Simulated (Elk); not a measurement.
# InAs (F-43m) in Elk: notebook, part 2 of 2

Elk 11.2.3 (patched build).

## Step 3: Equation of state, LDA, 26.39 Å³/atom (volume scaled by 0.96)

Input file elk.in:

```
tasks
  0

xctype
  3

rgkmax
  10.0

gmaxvr
  20.0

lmaxapw
  10

lmaxo
  8

nrmtscf
  1.5

nxlo
  2

lorbcnd
  .true.

nempty
  8

epspot
  1e-06

epsengy
  1e-05

maxscl
  120

stype
  3

swidth
  0.001837466

tforce
  .true.

sppath
  './'

avec
  0.00000000000 5.62611381359 5.62611381359
  5.62611381359 0.00000000000 5.62611381359
  5.62611381359 5.62611381359 0.00000000000

atoms
  2
  'In.in'
  1
  0.0000000000 0.0000000000 0.0000000000   0.000 0.000 0.000
  'As.in'
  1
  0.7500000000 0.7500000000 0.7500000000   0.000 0.000 0.000

ngridk
  8 8 8
```

Input file In.in:

```
 'In'                                       : spsymb
 'indium'                                   : spname
  -49.0000                                  : spzn
   209300.4102                              : spmass
  0.285714E-06    2.4000    54.7600    600    : rminsp, rmt, rmaxsp, nrmt
  16                                        : nstsp
   1   0   1   2.00000  T                   : nsp, lsp, ksp, occsp, spcore
   2   0   1   2.00000  T
   2   1   1   2.00000  T
   2   1   2   4.00000  T
   3   0   1   2.00000  T
   3   1   1   2.00000  T
   3   1   2   4.00000  T
   3   2   2   4.00000  T
   3   2   3   6.00000  T
   4   0   1   2.00000  T
   4   1   1   2.00000  F
   4   1   2   4.00000  F
   4   2   2   4.00000  F
   4   2   3   6.00000  F
   5   0   1   2.00000  F
   5   1   1   1.00000  F
   1                                        : apword
    0.1500   0  F                           : apwe0, apwdm, apwve
   0                                        : nlx
   5                                        : nlorb
   0   2                                    : lorbl, lorbord
    0.1500   0  F                           : lorbe0, lorbdm, lorbve
    0.1500   1  F
   1   2                                    : lorbl, lorbord
    0.1500   0  F                           : lorbe0, lorbdm, lorbve
    0.1500   1  F
   2   2                                    : lorbl, lorbord
    0.1500   0  F                           : lorbe0, lorbdm, lorbve
    0.1500   1  F
   1   2                                    : lorbl, lorbord
    0.1500   0  F                           : lorbe0, lorbdm, lorbve
   -2.7840   0  T
   2   2                                    : lorbl, lorbord
    0.1500   0  F                           : lorbe0, lorbdm, lorbve
   -0.6687   0  T
```

Input file As.in:

```
 'As'                                       : spsymb
 'arsenic'                                  : spname
  -33.0000                                  : spzn
   136573.7220                              : spmass
  0.348155E-06    2.2200    44.7786    500    : rminsp, rmt, rmaxsp, nrmt
  12                                        : nstsp
   1   0   1   2.00000  T                   : nsp, lsp, ksp, occsp, spcore
   2   0   1   2.00000  T
   2   1   1   2.00000  T
   2   1   2   4.00000  T
   3   0   1   2.00000  T
   3   1   1   2.00000  T
   3   1   2   4.00000  T
   3   2   2   4.00000  F
   3   2   3   6.00000  F
   4   0   1   2.00000  F
   4   1   1   1.00000  F
   4   1   2   2.00000  F
   1                                        : apword
    0.1500   0  F                           : apwe0, apwdm, apwve
   0                                        : nlx
   5                                        : nlorb
   0   2                                    : lorbl, lorbord
    0.1500   0  F                           : lorbe0, lorbdm, lorbve
    0.1500   1  F
   1   2                                    : lorbl, lorbord
    0.1500   0  F                           : lorbe0, lorbdm, lorbve
    0.1500   1  F
   2   2                                    : lorbl, lorbord
    0.1500   0  F                           : lorbe0, lorbdm, lorbve
    0.1500   1  F
   2   2                                    : lorbl, lorbord
    0.1500   0  F                           : lorbe0, lorbdm, lorbve
   -1.4917   0  T
   0   2                                    : lorbl, lorbord
    0.1500   0  F                           : lorbe0, lorbdm, lorbve
   -0.5401   0  T
```

Potentials or basis: APW+lo converged.

On the command line:

```console
OMP_NUM_THREADS=2 elk
```

Wall time 2.8 min (2 threads of Arm Neoverse V2, shared host); peak memory 0.24 GiB.

The run converged. Its results:

```
Free energy                          : -221396.7369 eV
Band gap on the k mesh               : none (metal or under the smearing width)
Density of states at the Fermi level : 0.06 states/eV per cell
```

Caveat: some core charge leaks from the spheres.

## Step 4: Equation of state, LDA, 26.94 Å³/atom (volume scaled by 0.98)

Edit elk.in of step 3 so:

```diff
@@ -52,5 +52,5 @@
 avec
-  0.00000000000 5.62611381359 5.62611381359
-  5.62611381359 0.00000000000 5.62611381359
-  5.62611381359 5.62611381359 0.00000000000
+  0.00000000000 5.66491582467 5.66491582467
+  5.66491582467 0.00000000000 5.66491582467
+  5.66491582467 5.66491582467 0.00000000000
```

In.in is that of step 3.

As.in is that of step 3.

On the command line:

```console
OMP_NUM_THREADS=2 elk
```

It took 2.8 min on 2 threads of Arm Neoverse V2, shared host; peak memory 0.25 GiB.

The run converged. Its results:

- Free energy: -221396.7486 eV
- Band gap on the k mesh: none (metal or under the smearing width)
- Density of states at the Fermi level: 0.06 states/eV per cell

Caveat: some core charge leaks from the spheres.

## Step 5: Equation of state, LDA, 27.49 Å³/atom

Edit elk.in of step 4 so:

```diff
@@ -52,5 +52,5 @@
 avec
-  0.00000000000 5.66491582467 5.66491582467
-  5.66491582467 0.00000000000 5.66491582467
-  5.66491582467 5.66491582467 0.00000000000
+  0.00000000000 5.70319344412 5.70319344412
+  5.70319344412 0.00000000000 5.70319344412
+  5.70319344412 5.70319344412 0.00000000000
```

In.in is that of step 4.

As.in is that of step 4.

On the command line:

```console
OMP_NUM_THREADS=2 elk
```

Wall time 2.9 min (2 threads of Arm Neoverse V2, shared host); peak memory 0.25 GiB.

The run converged. Its results:

```
Free energy                          : -221396.7509 eV
Band gap on the k mesh               : none (metal or under the smearing width)
Density of states at the Fermi level : 0.06 states/eV per cell
```

Caveat: some core charge leaks from the spheres.

## Step 6: Equation of state, LDA, 28.04 Å³/atom (volume scaled by 1.02)

Edit elk.in of step 5 so:

```diff
@@ -52,5 +52,5 @@
 avec
-  0.00000000000 5.70319344412 5.70319344412
-  5.70319344412 0.00000000000 5.70319344412
-  5.70319344412 5.70319344412 0.00000000000
+  0.00000000000 5.74096403796 5.74096403796
+  5.74096403796 0.00000000000 5.74096403796
+  5.74096403796 5.74096403796 0.00000000000
```

In.in is that of step 5.

As.in is that of step 5.

Potentials or basis: APW+lo converged.

On the command line:

```console
OMP_NUM_THREADS=2 elk
```

Run time: 3 min. Hardware: 2 threads of Arm Neoverse V2, shared host; peak memory 0.25 GiB.

It converged, with:

* Free energy: -221396.7452 eV
* Band gap on the k mesh: none (metal or under the smearing width)
* Density of states at the Fermi level: 0.06 states/eV per cell

Caveat: some core charge leaks from the spheres.

## Step 7: Equation of state, LDA, 28.59 Å³/atom (volume scaled by 1.04)

Edit elk.in of step 6 so:

```diff
@@ -52,5 +52,5 @@
 avec
-  0.00000000000 5.74096403796 5.74096403796
-  5.74096403796 0.00000000000 5.74096403796
-  5.74096403796 5.74096403796 0.00000000000
+  0.00000000000 5.77824406966 5.77824406966
+  5.77824406966 0.00000000000 5.77824406966
+  5.77824406966 5.77824406966 0.00000000000
```

In.in is that of step 6.

As.in is that of step 6.

On the command line:

```console
OMP_NUM_THREADS=2 elk
```

Run time: 3.1 min. Hardware: 2 threads of Arm Neoverse V2, shared host; peak memory 0.25 GiB.

It converged, with:

| Item | Value |
| --- | --- |
| Free energy | -221396.7322 eV |
| Band gap on the k mesh | none (metal or under the smearing width) |
| Density of states at the Fermi level | 0.06 states/eV per cell |

Caveat: some core charge leaks from the spheres.

## Step 8: Equation of state, LDA, 29.14 Å³/atom (volume scaled by 1.06)

Edit elk.in of step 7 so:

```diff
@@ -52,5 +52,5 @@
 avec
-  0.00000000000 5.77824406966 5.77824406966
-  5.77824406966 0.00000000000 5.77824406966
-  5.77824406966 5.77824406966 0.00000000000
+  0.00000000000 5.81504916444 5.81504916444
+  5.81504916444 0.00000000000 5.81504916444
+  5.81504916444 5.81504916444 0.00000000000
```

In.in is that of step 7.

As.in is that of step 7.

On the command line:

```console
OMP_NUM_THREADS=2 elk
```

It took 3.3 min on 2 threads of Arm Neoverse V2, shared host; peak memory 0.25 GiB.

It converged, with:

* Free energy: -221396.7130 eV
* Band gap on the k mesh: none (metal or under the smearing width)
* Density of states at the Fermi level: 0.06 states/eV per cell

Caveat: some core charge leaks from the spheres.

## Step 9: Equation of state, LDA

Potentials or basis: APW+lo converged.

This step only gathers the single runs of the series.

Results:

- Equilibrium volume: 27.37 Å³/atom
- Bulk modulus: 60 GPa
- Pressure derivative of the bulk modulus: 4.7 (rough: it moves with the points fitted)

Energy against volume, from the lowest point:
```
volume (Å³/atom)  energy (meV/atom)
          25.840              17.76
          26.389               6.97
          26.939               1.15
          27.489               0.00
          28.039               2.82
          28.588               9.32
          29.138              18.94
```

LDA usually gives volumes a few per cent too small. Zero-point motion and thermal expansion aren't in these numbers.
